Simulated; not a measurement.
# Bi2TeSe2 (Skippenite) (R-3m): equation of state

Aim: energy against volume of Bi2TeSe2 (Skippenite) in PBE, for its equilibrium volume and stiffness.

Program: an electronic-structure code. These are calculated values, not measurements. Logs are shortened: lines on timing, memory, paths and dates and some standing lists are left out, and cuts for length are marked.

**1. Starting point**

Symmetry: R-3m, No. 166, trigonal system. The conventional cell has a = 4.183 Å, b = 4.183 Å, c = 29.137 Å, α = 90.00°, β = 90.00°, γ = 120.00°. Bi (site symmetry 3m) is surrounded by 3 Se at 2.93 Å and 3 Te at 3.06 Å. Te (site symmetry -3m) has 6 Bi at 3.06 Å as nearest neighbours. Se (site symmetry 3m) has 3 Bi at 2.93 Å as nearest neighbours.

**2. Single point, PBE, 27.67 Å³/atom (volume scaled by 0.94)**

The input, input.yaml:

```yaml
crystal:
  lattice:
    - [2.0488043464, 1.1828777409, 9.5140668165]
    - [-2.0488043464, 1.1828777409, 9.5140668165]
    - [0.0, -2.3657554818, 9.5140668165]
  atoms:
    - { symbol: Bi, position: [0.60194, 0.60194, 0.60194] }
    - { symbol: Bi, position: [0.39806, 0.39806, 0.39806] }
    - { symbol: Te, position: [0.0, 0.0, 0.0] }
    - { symbol: Se, position: [0.7884, 0.7884, 0.7884] }
    - { symbol: Se, position: [0.2116, 0.2116, 0.2116] }
hamiltonian:
  xc: pbe
  pseudopotentials: { kind: paw }
kpoints:
  mp_grid: { grid: [7, 7, 7] }
scf:
  occupations: { method: fermi_dirac, width: 0.05 }
output:
  forces: true
  stress: true
  eigenvalues: true
```

Potentials or basis: built-in PAW.

Started as:

```bash
> dft run input.yaml --threads 2 --pin off --max-ram 5120MiB --backend cpu --events-out ev --progress --plain --runs-dir out
```

Standard output:

```text
Warning: RAYON_NUM_THREADS=2 ignored (pool sized by the plan → 2); use --threads N
basis.fft_grid_basis auto: the FFT boxes are laid along the combinations [[1, 0, -1], [0, 1, -1], [0, 0, 1]] of the cell's own vectors, 4.098, 4.098 and 9.804 Å long. The dense box has 30×30×72 points. Along the cell's own vectors, as sized, it would have 72×72×72, 5.76 times as many. Of the 12 symmetry operations that the crystal satisfies within crystal.symmetry.tolerance (time reversal apart; of a slab, those that keep its plane) the dense box along the cell's own vectors carries 12, and the one as laid loses 8 of those. basis.fft_grid_basis: typed keeps the cell's own vectors: state it where this run's energies or levels are differenced outside the engine with another run's, or held beside a run that keeps those vectors.
Engine: dft, aarch64-unknown-linux-gnu
Pseudopotentials: kind: paw
Pseudopotential: Bi, paw, valence charge 15, recommended cutoff 420 eV (normal), Bi.paw
Pseudopotential: Te, paw, valence charge 16, recommended cutoff 420 eV (normal), Te.paw
Pseudopotential: Se, paw, valence charge 16, recommended cutoff 420 eV (normal), Se.paw
Functional definition: PBE
  parameter kappa = 0.804
  parameter beta = 0.06672455060314922
  exchange = pbe_x(kappa = kappa, mu = beta*pi^2/3)
  correlation = pbe_c(beta = beta)
Crystal: 5 atoms, lattice volume = 138.343 Å³
Basis set: ecut = 420 eV, 2689 PW (Γ), FFT grids on a1−a3, a2−a3, a3, exchange–correlation on 60×60×144 points (8 copies of the dense FFT grid, shifted against one another)
Bands: 47, of which v1, the nominal top of the filled ones, is band 39 counted from 1 (38 counted from 0)
Symmetry: 12 space group operations
Space group: R-3m (ITA 166), of the structure as read, at distance tolerance 5.2e-5 Å
k-points: 44 of 343
Non-local potential: Bi, projectors of the file, l = 0: 2, l = 1: 2, l = 2: 2, l = 3: 2
Non-local potential: Te, projectors of the file, l = 0: 2, l = 1: 2, l = 2: 2, l = 3: 2
Non-local potential: Se, projectors of the file, l = 0: 2, l = 1: 2, l = 2: 3, l = 3: 1
PAW form: soft (Blöchl's): semilocal exchange-correlation on the pseudo side does not see the compensation charge
PAW one-centre angular grid: Bi, 590 points (default); XC on 64 Gauss nodes
PAW one-centre angular grid: Te, 590 points (default); XC on 64 Gauss nodes
PAW one-centre angular grid: Se, 590 points (default); XC on 64 Gauss nodes
Initial density: superposition of atomic densities (neutral atoms: chi_scale 0, normalization atom), corrected by the library's trained network
Initial wavefunctions: pseudopotential atomic-orbital guess
Functional: x = pbe(κ = 0.804, μ = 0.2195149727645171), c = pbe(β = 0.06672455060314922)
SCF iter   1: F=—  HF=-42711.879516 eV  |F-HF|=—  |Δ(HF+E_count)|=         —  Δρ=1.29e-3  dr2=7.41e-3  ethr=1.77e-3  ⟨swp⟩=8.6  Hψ=8881  notcnv=0  defer=8
preconditioner: auto → Resta (q_TF=auto, 2.480 Å⁻¹)  ε∞=4.1  [insulator: Δε(μ)=0.457 eV  Ē_g=9.446 eV  σ=0.050 eV  W_gap=0.98  n_scr=36 (ndim 8)  ℏωp=16.7 eV  f_vac=0.029  D(μ)=0.00/eV (n_scr^D=0)  ε∞_Penn≈4.1]
SCF iter   2: F=—  HF=-42711.877455 eV  |F-HF|=—  |Δ(HF+E_count)|=   2.06e-3  Δρ=7.10e-4  dr2=2.03e-3  ethr=9.50e-6  ⟨swp⟩=2.1  Hψ=3763  notcnv=0  defer=37
SCF iter   3: F=—  HF=-42711.877360 eV  |F-HF|=—  |Δ(HF+E_count)|=   9.54e-5  Δρ=4.16e-4  dr2=1.98e-4  ethr=2.60e-6  ⟨swp⟩=1.9  Hψ=2136  notcnv=0  defer=37
SCF iter   4: F=—  HF=-42711.877531 eV  |F-HF|=—  |Δ(HF+E_count)|=   1.71e-4  Δρ=1.15e-4  dr2=1.68e-5  ethr=2.54e-7  ⟨swp⟩=2.0  Hψ=3272  notcnv=0  defer=37
SCF iter   5: F=—  HF=-42711.877538 eV  |F-HF|=—  |Δ(HF+E_count)|=   7.02e-6  Δρ=5.27e-5  dr2=5.60e-6  ethr=2.15e-8  ⟨swp⟩=2.0  Hψ=3263  notcnv=0  defer=37
SCF iter   6: F=—  HF=-42711.877541 eV  |F-HF|=—  |Δ(HF+E_count)|=   3.05e-6  Δρ=1.04e-5  dr2=1.66e-7  ethr=7.18e-9  ⟨swp⟩=2.0  Hψ=3271  notcnv=0  defer=37
SCF iter   7: F=-42711.877541 eV  HF=-42711.877541 eV  |F-HF|=1.45e-8  |Δ(HF+E_count)|=   2.54e-7  Δρ=3.22e-6  dr2=1.92e-8  ethr=1.28e-10  ⟨swp⟩=10.6  Hψ=10164  notcnv=0
SCF 1 converged in 7 iterations: F = -42711.877541 eV  dr2 = 1.92e-8
SCF converged after 7 iterations
Free energy (F): -42711.877541 eV
Harris-Foulkes:  -42711.877541 eV  (|F-HF|=1.45e-8)
Internal energy: -42711.877486 eV  (E = F + TS)
E sigma→0 (E₀):  -42711.877513 eV
Entropy (-TS):   -0.000056 eV (-0.011 meV/atom)
Fermi energy:    10.714158 eV
--- Per-component energies (eV) ---
  E_band       = -1132.863692
  E_kinetic    = 1027.587985
  E_local      = -8887.979163  (includes V_loc(G=0)·N_el)
  E_nonlocal   = -377.111116
  E_hartree    = 4106.851734
  E_xc         = -640.264033
  E_vxc        = -595.246877  (∫ρ·V_xc dr)
  E_paw        = -29810.662097  (= ΣΔE_a)
  E_vpaw       = -513.825383  (= ΣTr[D̂ρ^β])
  E_aug_tail   = -0.002211  (compensation charges beyond the density's cutoff)
  E_ewald      = -8130.298583
  E_smearing   = -0.000056  (= −TS)
  E_closure    = 0.000000  (closes the sum)
  Σ components = -42711.877541   (vs F -42711.877541, Δ=0.00e0)
--- Forces (eV/Å), atoms counted from 1 ---
  atom   1  Bi     0.00000000     0.00000000    -1.98017427
  atom   2  Bi     0.00000000    -0.00000000     1.98017427
  atom   3  Te    -0.00000000    -0.00000000     0.00000000
  atom   4  Se    -0.00000000     0.00000000    -0.03369683
  atom   5  Se    -0.00000000    -0.00000000     0.03369683
  max |Σ_I F_I| component: 1.39e-17 eV/Å
--- Stress (GPa, compression-positive) ---
        9.639166       0.000000       0.000000
        0.000000       9.639166      -0.000000
        0.000000      -0.000000      10.208863
  P = ⅓ Tr σ = 9.8291 GPa (98.291 kbar)
--- Band table (eV; the first three rows and the last of 44) ---
  k-point 0: bands = ["-36.8780", "-36.8778", "-36.8760", "-36.8760", "-36.8751", "-36.8751", "-36.8644", "-36.8644", "-36.8643", "-36.8643", "-26.5868", "-26.5868", "-26.5829", "-26.5592", "-26.5592", "-12.7521", "-12.7521", "-12.7445", "-12.7445", "-12.7325", "-12.7293", "-12.7235", "-12.7235", "-12.7186", "-12.7186", "-4.3030", "-3.3108", "-2.2959", "0.4645", "2.4578", "8.2972", "8.3216", "8.3531", "8.3531", "8.7196", "8.7196", "9.3573", "9.3573", "10.4851", "10.9342", "11.4015", "11.4015", "12.7227", "13.2173", "13.2173", "15.7904", "16.5738"]
  k-point 1: bands = ["-36.8779", "-36.8778", "-36.8760", "-36.8759", "-36.8751", "-36.8750", "-36.8644", "-36.8644", "-36.8643", "-36.8643", "-26.5871", "-26.5869", "-26.5826", "-26.5592", "-26.5586", "-12.7569", "-12.7485", "-12.7480", "-12.7404", "-12.7301", "-12.7276", "-12.7239", "-12.7228", "-12.7203", "-12.7172", "-4.0886", "-3.1438", "-2.1497", "0.3964", "2.1650", "6.9443", "7.2977", "7.7471", "7.8337", "8.7118", "9.1534", "9.2723", "9.2959", "9.8439", "11.8883", "12.0220", "12.2543", "12.7276", "13.2636", "13.8299", "14.9984", "15.9558"]
  k-point 2: bands = ["-36.8779", "-36.8778", "-36.8760", "-36.8759", "-36.8752", "-36.8750", "-36.8644", "-36.8643", "-36.8643", "-36.8642", "-26.5875", "-26.5869", "-26.5819", "-26.5591", "-26.5572", "-12.7693", "-12.7590", "-12.7433", "-12.7341", "-12.7338", "-12.7268", "-12.7195", "-12.7159", "-12.7138", "-12.7121", "-3.4638", "-2.6986", "-1.7814", "0.0380", "1.3418", "5.4251", "6.7052", "6.7474", "7.0472", "7.9895", "8.1227", "9.2654", "9.3021", "9.9593", "11.7499", "12.1517", "12.4252", "13.8729", "13.9899", "14.1043", "15.4239", "16.6857"]
  k-point 43: bands = ["-36.8779", "-36.8778", "-36.8760", "-36.8759", "-36.8751", "-36.8750", "-36.8644", "-36.8644", "-36.8643", "-36.8643", "-26.5871", "-26.5869", "-26.5826", "-26.5592", "-26.5586", "-12.7569", "-12.7485", "-12.7480", "-12.7404", "-12.7300", "-12.7276", "-12.7239", "-12.7228", "-12.7203", "-12.7172", "-3.9859", "-3.4404", "-1.7561", "0.0092", "2.3855", "6.8493", "7.5565", "7.8094", "7.9348", "8.4373", "8.5177", "9.4417", "9.4636", "10.3006", "11.3234", "11.7573", "12.4015", "13.0615", "13.4517", "13.8733", "15.1793", "16.0890"]
```

Run time: 8.3 s. Hardware: 2 threads of Arm Neoverse V1, shared host; peak memory 0.56 GiB.

What came out:

| Quantity | Value |
| --- | --- |
| Free energy | -42711.8775 eV |
| Pressure | 9.8 GPa |
| Largest force | 1.980 eV/Å |
| Band gap on the k mesh | 0.45 eV, direct |

Caveat: odd divisions of the mesh miss points on the zone boundary, where band edges often lie, so the gap on the mesh can be too wide; spin-orbit coupling is left out, which as a rule narrows the gap of such compounds by several tenths of an eV; forces of over 1 eV/Å show positions far from the minimum, so gaps and moduli don't describe the material at rest.

**3. Single point, PBE, 28.26 Å³/atom (volume scaled by 0.96)**

Changes to input.yaml since step 2:

```diff
@@ -2,5 +2,5 @@
   lattice:
-    - [2.0488043464, 1.1828777409, 9.5140668165]
-    - [-2.0488043464, 1.1828777409, 9.5140668165]
-    - [0.0, -2.3657554818, 9.5140668165]
+    - [2.0632330214, 1.1912081403, 9.5810694946]
+    - [-2.0632330214, 1.1912081403, 9.5810694946]
+    - [0.0, -2.3824162806, 9.5810694946]
   atoms:
```

Potentials or basis: built-in PAW.

Started as:

```bash
> dft run input.yaml --threads 2 --pin off --max-ram 5120MiB --backend cpu --events-out ev --progress --plain --runs-dir out
```

It took 8.8 s on 2 threads of Arm Neoverse V1, shared host; peak memory 0.56 GiB.

The run converged. Its results:

```yaml
Free_energy: -42712.0406 eV
Pressure: 7.9 GPa
Largest_force: 1.935 eV/Å
Band_gap_on_the_k_mesh: 0.47 eV, direct
```

Caveat: odd divisions of the mesh miss points on the zone boundary, where band edges often lie, so the gap on the mesh can be too wide; spin-orbit coupling is left out, which as a rule narrows the gap of such compounds by several tenths of an eV; forces of over 1 eV/Å show positions far from the minimum, so gaps and moduli don't describe the material at rest.

**4. Single point, PBE, 28.85 Å³/atom (volume scaled by 0.98)**

Changes to input.yaml since step 3:

```diff
@@ -2,5 +2,5 @@
   lattice:
-    - [2.0632330214, 1.1912081403, 9.5810694946]
-    - [-2.0632330214, 1.1912081403, 9.5810694946]
-    - [0.0, -2.3824162806, 9.5810694946]
+    - [2.0774626643, 1.1994236285, 9.647147924]
+    - [-2.0774626643, 1.1994236285, 9.647147924]
+    - [0.0, -2.3988472569, 9.647147924]
   atoms:
@@ -22 +22,5 @@
   eigenvalues: true
+  write_density: true
+  write_potential: true
+  elf: true
+  volumetric_format: npy
```

Started as:

```bash
> dft run input.yaml --threads 2 --pin off --max-ram 5120MiB --backend cpu --events-out ev --progress --plain --runs-dir out
```

Run time: 13 s. Hardware: 2 threads of Arm Neoverse V1, shared host; peak memory 0.57 GiB.

It converged, with:

```
Free energy            : -42712.1708 eV
Pressure               : 6.3 GPa
Largest force          : 1.893 eV/Å
Band gap on the k mesh : 0.48 eV, direct
```

Caveat: odd divisions of the mesh miss points on the zone boundary, where band edges often lie, so the gap on the mesh can be too wide; spin-orbit coupling is left out, which as a rule narrows the gap of such compounds by several tenths of an eV; forces of over 1 eV/Å show positions far from the minimum, so gaps and moduli don't describe the material at rest.

**5. Single point, PBE, 29.43 Å³/atom**

Changes to input.yaml since step 4:

```diff
@@ -2,5 +2,5 @@
   lattice:
-    - [2.0774626643, 1.1994236285, 9.647147924]
-    - [-2.0774626643, 1.1994236285, 9.647147924]
-    - [0.0, -2.3988472569, 9.647147924]
+    - [2.0915, 1.207528088, 9.7123333333]
+    - [-2.0915, 1.207528088, 9.7123333333]
+    - [0.0, -2.415056176, 9.7123333333]
   atoms:
@@ -22,5 +22 @@
   eigenvalues: true
-  write_density: true
-  write_potential: true
-  elf: true
-  volumetric_format: npy
```

Started as:

```bash
> dft run input.yaml --threads 2 --pin off --max-ram 5120MiB --backend cpu --events-out ev --progress --plain --runs-dir out
```

It took 9.6 s on 2 threads of Arm Neoverse V1, shared host; peak memory 0.57 GiB.

It converged, with:

```
Free energy            : -42712.2714 eV
Pressure               : 4.7 GPa
Largest force          : 1.853 eV/Å
Band gap on the k mesh : 0.49 eV, direct
```

Caveat: odd divisions of the mesh miss points on the zone boundary, where band edges often lie, so the gap on the mesh can be too wide; spin-orbit coupling is left out, which as a rule narrows the gap of such compounds by several tenths of an eV; forces of over 1 eV/Å show positions far from the minimum, so gaps and moduli don't describe the material at rest.

**6. Single point, PBE, 30.02 Å³/atom (volume scaled by 1.02)**

Changes to input.yaml since step 5:

```diff
@@ -2,5 +2,5 @@
   lattice:
-    - [2.0915, 1.207528088, 9.7123333333]
-    - [-2.0915, 1.207528088, 9.7123333333]
-    - [0.0, -2.415056176, 9.7123333333]
+    - [2.105351397, 1.2155251958, 9.7766552961]
+    - [-2.105351397, 1.2155251958, 9.7766552961]
+    - [0.0, -2.4310503916, 9.7766552961]
   atoms:
```

Potentials or basis: built-in PAW.

Started as:

```bash
> dft run input.yaml --threads 2 --pin off --max-ram 5120MiB --backend cpu --events-out ev --progress --plain --runs-dir out
```

Run time: 10 s. Hardware: 2 threads of Arm Neoverse V1, shared host; peak memory 0.57 GiB.

Results (log left out):

```yaml
Free_energy: -42712.3455 eV
Pressure: 3.4 GPa
Largest_force: 1.814 eV/Å
Band_gap_on_the_k_mesh: 0.50 eV, direct
```

Caveat: odd divisions of the mesh miss points on the zone boundary, where band edges often lie, so the gap on the mesh can be too wide; spin-orbit coupling is left out, which as a rule narrows the gap of such compounds by several tenths of an eV; forces of over 1 eV/Å show positions far from the minimum, so gaps and moduli don't describe the material at rest.

**7. Single point, PBE, 30.61 Å³/atom (volume scaled by 1.04)**

Changes to input.yaml since step 6:

```diff
@@ -2,5 +2,5 @@
   lattice:
-    - [2.105351397, 1.2155251958, 9.7766552961]
-    - [-2.105351397, 1.2155251958, 9.7766552961]
-    - [0.0, -2.4310503916, 9.7766552961]
+    - [2.1190228931, 1.2234184377, 9.8401418497]
+    - [-2.1190228931, 1.2234184377, 9.8401418497]
+    - [0.0, -2.4468368755, 9.8401418497]
   atoms:
@@ -22 +22,5 @@
   eigenvalues: true
+  write_density: true
+  write_potential: true
+  elf: true
+  volumetric_format: npy
```

Started as:

```bash
> dft run input.yaml --threads 2 --pin off --max-ram 5120MiB --backend cpu --events-out ev --progress --plain --runs-dir out
```

Run time: 16 s. Hardware: 2 threads of Arm Neoverse V1, shared host; peak memory 0.6 GiB.

The run converged. Its results:

| Item | Value |
| --- | --- |
| Free energy | -42712.3955 eV |
| Pressure | 2.1 GPa |
| Largest force | 1.778 eV/Å |
| Band gap on the k mesh | 0.51 eV, direct |

Caveat: odd divisions of the mesh miss points on the zone boundary, where band edges often lie, so the gap on the mesh can be too wide; spin-orbit coupling is left out, which as a rule narrows the gap of such compounds by several tenths of an eV; forces of over 1 eV/Å show positions far from the minimum, so gaps and moduli don't describe the material at rest.

**8. Single point, PBE, 31.20 Å³/atom (volume scaled by 1.06)**

Changes to input.yaml since step 7:

```diff
@@ -2,5 +2,5 @@
   lattice:
-    - [2.1190228931, 1.2234184377, 9.8401418497]
-    - [-2.1190228931, 1.2234184377, 9.8401418497]
-    - [0.0, -2.4468368755, 9.8401418497]
+    - [2.1325202181, 1.231211122, 9.9028196023]
+    - [-2.1325202181, 1.231211122, 9.9028196023]
+    - [0.0, -2.4624222439, 9.9028196023]
   atoms:
@@ -22,5 +22 @@
   eigenvalues: true
-  write_density: true
-  write_potential: true
-  elf: true
-  volumetric_format: npy
```

Started as:

```bash
> dft run input.yaml --threads 2 --pin off --max-ram 5120MiB --backend cpu --events-out ev --progress --plain --runs-dir out
```

It took 10 s on 2 threads of Arm Neoverse V1, shared host; peak memory 0.58 GiB.

The run converged. Its results:

```yaml
Free_energy: -42712.4239 eV
Pressure: 1.0 GPa
Largest_force: 1.743 eV/Å
Band_gap_on_the_k_mesh: 0.52 eV, direct
```

Caveat: odd divisions of the mesh miss points on the zone boundary, where band edges often lie, so the gap on the mesh can be too wide; spin-orbit coupling is left out, which as a rule narrows the gap of such compounds by several tenths of an eV; forces of over 1 eV/Å show positions far from the minimum, so gaps and moduli don't describe the material at rest.

**9. Equation of state, PBE**

Potentials or basis: built-in PAW.

No new run: the results of the series are fitted here.

Results:

- Equilibrium volume: 31.78 Å³/atom (rough: see the caveat)
- Bulk modulus at fixed shape and positions: 52 GPa (rough)

Energy against volume, from the lowest point:
| volume (Å³/atom) | energy (meV/atom) |
| --- | --- |
| 27.669 | 109.27 |
| 28.257 | 76.67 |
| 28.846 | 50.62 |
| 29.435 | 30.49 |
| 30.023 | 15.68 |
| 30.612 | 5.67 |
| 31.201 | 0.00 |

Caveat: the minimum lies near or beyond the end of the volumes run; the cell was scaled at fixed shape and fractional positions, which overstates the stiffness of a crystal with free parameters, most of all of layers and chains; spin-orbit coupling is left out, which moves the levels of the heavy elements.
